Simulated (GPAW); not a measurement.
# FeO (I4/mmm) in GPAW: equation of state with r2SCAN

Aim: the equation of state of FeO with r2SCAN.

Everything below comes from runs of GPAW 26.7.0. Logs are shortened: lines on timing, memory, paths and dates and some standing lists are left out, and cuts for length are marked. The log counts tension as positive stress, the text compression.

### Step 1. The structure

The structure is tetragonal, space group I4/mmm (No. 139). The conventional cell has a = 3.204 Å, b = 3.204 Å, c = 4.167 Å, α = 90.00°, β = 90.00°, γ = 90.00°. Fe (site symmetry 4/mmm) has 6 O at 2.08 to 2.27 Å as nearest neighbours. Around O (site symmetry 4/mmm) lie 6 Fe at 2.08 to 2.27 Å.

The cell comes from a database or a generator and needn't be the stable form of this composition.

### Step 2. Equation of state, r2SCAN, collinear spin, ferromagnetic start

run.py

```python
from ase import Atoms
from ase.eos import EquationOfState
from ase.io import Trajectory
from ase.units import GPa
from ase.parallel import parprint
from gpaw import GPAW, PW

atoms = Atoms(['Fe', 'O'],
              cell=[[-1.602103413, 1.602103413, 2.08339225],
                    [1.602103413, -1.602103413, 2.08339225],
                    [1.602103413, 1.602103413, -2.08339225]],
              scaled_positions=[[0.0, 0.0, 0.0],
                                [0.5, 0.5, 0.0]],
              pbc=True)
atoms.set_initial_magnetic_moments([3.0, 0.0])

traj = Trajectory('eos.traj', 'w')
volumes, energies = [], []
for x in [0.94, 0.96, 0.98, 1.0, 1.02, 1.04, 1.06]:
    a = atoms.copy()
    a.set_cell(atoms.cell * x**(1 / 3), scale_atoms=True)
    calc = GPAW(mode=PW(800),
                xc='MGGA_X_R2SCAN+MGGA_C_R2SCAN',
                kpts={'size': (8, 8, 8), 'gamma': True},
                occupations={'name': 'fermi-dirac', 'width': 0.05},
                nbands=17,
                convergence={'density': 1e-05, 'energy': 1e-05},
                maxiter=150,
                txt=f'eos-{x:.2f}.txt')
    a.calc = calc
    energies.append(a.get_potential_energy(force_consistent=True))
    volumes.append(a.get_volume())
    p = -a.get_stress()[:3].mean() / GPa
    calc.write(f'eos-{x:.2f}.gpw')
    traj.write(a)
    parprint(f'{x:.2f} {volumes[-1]:10.4f} A^3 {energies[-1]:14.6f} eV {p:9.3f} GPa', flush=True)

v0, e0, B = EquationOfState(volumes, energies, eos='birchmurnaghan').fit()
parprint(f'V0 = {v0:.4f} A^3, E0 = {e0:.6f} eV, B0 = {B / GPa:.2f} GPa')
```

Potentials or basis: GPAW PAW data sets (gpaw-data 1.2.1), pw.

Launch:

```
> OMP_NUM_THREADS=1 mpirun -n 4 gpaw python run.py
```

Log:

```text
__  _  _
 | _ |_)|_||  |
 |__||  | ||/\| - 26.7.0

Input parameters:
  mode=PW(ecut=800.0),
  convergence={'density': 1e-05, 'energy': 1e-05},
  kpts=MonkhorstPack(size=(8, 8, 8), gamma=True),
  maxiter=150,
  nbands=17,
  occupations=Occupations(name='fermi-dirac', width=0.05),
  xc=XC(name='MGGA_X_R2SCAN+MGGA_C_R2SCAN')

Diagonalizing LCAO Hamiltonian
Converting LCAO to pw mode

       O

       Fe

Atoms  # Å, Bohr magnetons
|   | symbol |        x |        y |        z |    initial magnetic moments |
|---|--------|----------|----------|----------|-----------------------------|
| 0 |     Fe | 0.000000 | 0.000000 | 0.000000 | ( 0.0000,  0.0000,  3.0000) |
| 1 |      O | 0.000000 | 0.000000 | 2.040862 | ( 0.0000,  0.0000,  0.0000) |

Unit cell  # Å
| periodic |         x |         y |         z |  lengths |     angles |
|----------|-----------|-----------|-----------|----------|------------|
|      yes | -1.569398 |  1.569398 |  2.040862 | 3.015152 | 117.267883 |
|      yes |  1.569398 | -1.569398 |  2.040862 | 3.015152 | 117.267883 |
|      yes |  1.569398 |  1.569398 | -2.040862 | 3.015152 |  94.801117 |

Number of symmetries: 16
Symmetry operations  # r_c * U_cc + t_c -> r_c
|    | kind |            matrix            |
|----|------|------------------------------|
|  0 |  σ   |  1, 1, 1,  0, 0,-1,  0,-1, 0 |
|  1 |  C4  |  1, 1, 1,  0, 0,-1, -1, 0, 0 |
|  2 |  E   |  1, 0, 0,  0, 1, 0,  0, 0, 1 |
|  3 |  σ   |  1, 0, 0,  0, 1, 0, -1,-1,-1 |
|  4 |  σ   |  0, 1, 0,  1, 0, 0,  0, 0, 1 |
|  5 |  C2  |  0, 1, 0,  1, 0, 0, -1,-1,-1 |
|  6 |  C2  |  0, 0, 1, -1,-1,-1,  1, 0, 0 |
|  7 |  S4  |  0, 0, 1, -1,-1,-1,  0, 1, 0 |
|  8 |  C4  |  0, 0,-1,  1, 1, 1,  0,-1, 0 |
|  9 |  σ   |  0, 0,-1,  1, 1, 1, -1, 0, 0 |
| 10 |  σ   |  0,-1, 0, -1, 0, 0,  1, 1, 1 |
| 11 |  C2  |  0,-1, 0, -1, 0, 0,  0, 0,-1 |
| 12 |  C2  | -1, 0, 0,  0,-1, 0,  1, 1, 1 |
| 13 |  i   | -1, 0, 0,  0,-1, 0,  0, 0,-1 |
| 14 |  S4  | -1,-1,-1,  0, 0, 1,  1, 0, 0 |
| 15 |  C2  | -1,-1,-1,  0, 0, 1,  0, 1, 0 |

BZ-sampling:
  Number of BZ points: 512
  Number of IBZ points: 59

  Monkhorst-Pack size: [8, 8, 8]
  Monkhorst-Pack shift: [0.0625, 0.0625, 0.0625]

K-points  # in reciprocal-cell coordinates
|     |                                coordinates |     weight |
|-----|--------------------------------------------|------------|
|   0 | (  0.00000000,   0.00000000,   0.00000000) | 0.00195312 |
|   1 | (  0.12500000,  -0.12500000,   0.00000000) | 0.00781250 |
|   2 | (  0.12500000,  -0.12500000,   0.12500000) | 0.00781250 |
|   3 | (  0.12500000,   0.00000000,   0.00000000) | 0.01562500 |
|   4 | (  0.12500000,   0.12500000,  -0.12500000) | 0.00390625 |
|   5 | (  0.25000000,  -0.25000000,   0.00000000) | 0.00781250 |
|   6 | (  0.25000000,  -0.25000000,   0.12500000) | 0.01562500 |
|   7 | (  0.25000000,  -0.25000000,   0.25000000) | 0.00781250 |
|   8 | (  0.25000000,  -0.12500000,   0.00000000) | 0.03125000 |
|   9 | (  0.25000000,  -0.12500000,   0.12500000) | 0.01562500 |
| ... |                                            |            |
|  58 | (  0.50000000,   0.50000000,   0.50000000) | 0.00195312 |

Plane wave coefficients: 1050
Cutoff: 800.0 eV

Spin-components: 2 (collinear spins)
Bands:           17
Projectors:      11
Spin-degeneracy: 1
Datatype:        complex128

Parallelization:
  kpt:    4
  domain: 1
  band:   1

Density:
  Valence electrons: 14.0
  Components: 2
  Grid points: [20 20 20]
  Charge: 0.0  # |e|

Potential:
  Grid points: [20 20 20]

species:
  Fe:
    name:    Iron
    Z:       26.0
    valence: 8
    core:    18
    charge:  0.0  # [|e|]
    compensation charges:
      type: gauss
      rc: 0.33  # [Å]
      lmax: 2
    cutoffs:
      filter: 2.06  # [Å]
      core: 2.67  # [Å]
    projectors
    | kind |    occ | energy [eV] | rcut [Å] |
    |------|--------|-------------|----------|
    |   4s |  2.000 |      -5.291 |    1.164 |
    |   4p |  0.000 |      -1.326 |    1.058 |
    |   3d |  6.000 |      -7.505 |    1.058 |
    |    s |        |      21.920 |    1.164 |
    |    p |        |      25.885 |    1.058 |
    |    d |        |      19.706 |    1.058 |

    Using partial waves for Fe as LCAO basis

  O:
    name:    Oxygen
    Z:       8.0
    valence: 6
    core:    2
    charge:  0.0  # [|e|]
    compensation charges:
      type: gauss
      rc: 0.21  # [Å]
      lmax: 2
    cutoffs:
      filter: 1.17  # [Å]
      core: 0.83  # [Å]
    projectors
    | kind |    occ | energy [eV] | rcut [Å] |
    |------|--------|-------------|----------|
    |   2s |  2.000 |     -23.961 |    0.688 |
    |   2p |  4.000 |      -9.029 |    0.598 |
    |    s |        |       3.251 |    0.688 |
    |    p |        |      18.182 |    0.598 |
    |    d |        |       0.000 |    0.619 |

    Using partial waves for O as LCAO basis

Reference energy: -36660.306901  # eV

eigensolver:
  PPCG
  Converge bands: occupied
  niter=2

density mixing:
  MSR1-Mixer
  Pratt-step length: 0.05
  Maximum mixing coefficient: 0.75
  Old densities: 10
  SVD Regularization: 0.005
  Good broyden scale: 1.0
  Trust region scale: 1.0
  Backstep threshold: 4.0
  History deletion threshold: 6.0
  Fourier metric: weight=20.0, sigma=0.015

occupation numbers:
  Fermi-Dirac:
    width: 0.0500  # eV

poisson solver:
  ecut: 6400.0  # eV

xc functional:
  name: MGGA_X_R2SCAN+MGGA_C_R2SCAN with 2 nearest neighbor stencil

convergence criteria:
- Maximum integral of absolute [dens]ity change: 1e-05 electrons / valence electron
- Maximum [total energy] change in last 3 cyles: 1e-05 eV / valence electron
- Maximum integral of absolute [eigenst]ate change: 4e-08 eV^2 / valence electron
maximum number of iterations: 150

SCF iterations
|iter     | |      energy | eigst |  dens |  magmom |
|---------|-|-------------|-------|-------|---------|
|iter:   1| |  -25.648681 | +0.04 |       |  +3.0024|
|iter:   2| |  -22.951084 | -1.11 | -0.73 |  +3.0546|
|iter:   3| |  -23.506370 | -1.02 | -0.73 |  +3.5647|
|iter:   4| |  -23.001513 | -1.55 | -0.98 |  +3.7330|
|iter:   5| |  -23.005317 | -2.35 | -1.37 |  +3.8779|
|iter:   6| |  -23.012209 | -2.93 | -1.76 |  +3.9962|
|iter:   7| |  -23.012929 | -4.24 | -2.41 |  +4.0005|
|iter:   8| |  -23.013501 | -4.30 | -2.73 |  +4.0053|
|iter:   9| |  -23.013533 | -4.22 | -2.86 |  +4.0041|
|iter:  10| |  -23.013536c| -5.75 | -3.35 |  +4.0030|
|iter:  11| |  -23.013555c| -6.59 | -3.86 |  +4.0029|
|iter:  12| |  -23.013556c| -7.84c| -4.57 |  +4.0029|
|iter:  13| |  -23.013553c| -7.70c| -5.02c|  +4.0029|

Converged in 13 steps
Energy contributions relative to reference atoms: (reference = -36660.306901)

Energy contributions:
  Kinetic:          32.284433
  Coulomb:         -27.812536
  Zero:              0.169464
  External:          0.000000
  Xc:              -27.649153
  Entropy:          -0.011524
  Spinorbit:         0.000000
  ----------------------------
  Free energy:     -23.019315
  Extrapolated:    -23.013553

dipole moment: (-8.159066, -8.159066, 0.852506)  # |e|*Ang

Total magnetic moment: (0.000000, 0.000000, 4.002897)

Local magnetic moments
|        x |        y |        z |
|----------|----------|----------|
| 0.000000 | 0.000000 | 3.601160 |  # Fe   0
| 0.000000 | 0.000000 | 0.230002 |  # O    1

Fermi level: 9.558
Eigenvalues  # (at kpt = [0.000, 0.000, 0.000])
| band index |      eig [eV] | occ [0-1] |      eig [eV] | occ [0-1] |
|------------|---------------|-----------|---------------|-----------|
|          0 |       -12.877 |     1.000 |       -12.338 |     1.000 |
|          1 |         4.560 |     1.000 |         5.324 |     1.000 |
|          2 |         4.560 |     1.000 |         5.689 |     1.000 |
|          3 |         4.757 |     1.000 |         5.689 |     1.000 |
|          4 |         4.767 |     1.000 |         8.856 |     1.000 |
|          5 |         4.844 |     1.000 |         8.864 |     1.000 |
[... 9 lines left out ...]
|         15 |        29.266 |     0.000 |        31.340 |     0.000 |
|         16 |        31.928 |     0.000 |        33.453 |     0.000 |

No gap
No difference between direct/indirect transitions

Stress tensor  # eV/Ang^3
|        x |        y |         z |
|----------|----------|-----------|
| 0.037240 | 0.000000 |  0.000000 |
| 0.000000 | 0.037240 |  0.000000 |
| 0.000000 | 0.000000 | -0.027495 |

# Writing to eos-0.94.gpw (mode='')
```

Wall time 5.1 min (4 MPI ranks of Arm Neoverse V2, shared host); peak memory 0.63 GiB.

What came out:

```yaml
Equilibrium_volume: "9.97 Å³/atom (rough: see the caveat)"
Bulk_modulus_at_fixed_shape_and_positions: 211 GPa (rough)
```

Energy against volume, from the lowest point:
```
volume (Å³/atom)  energy (meV/atom)
          10.053               0.00
          10.267               4.96
          10.481              14.63
          10.695              28.40
          10.909              45.84
          11.123              66.34
          11.337              88.98
```

Caveat: the minimum lies near or beyond the end of the volumes run; the cell was scaled at fixed shape and fractional positions, which overstates the stiffness of a crystal with free parameters, most of all of layers and chains; the PAW data sets were made with another functional, which shifts forces and pressure a little.
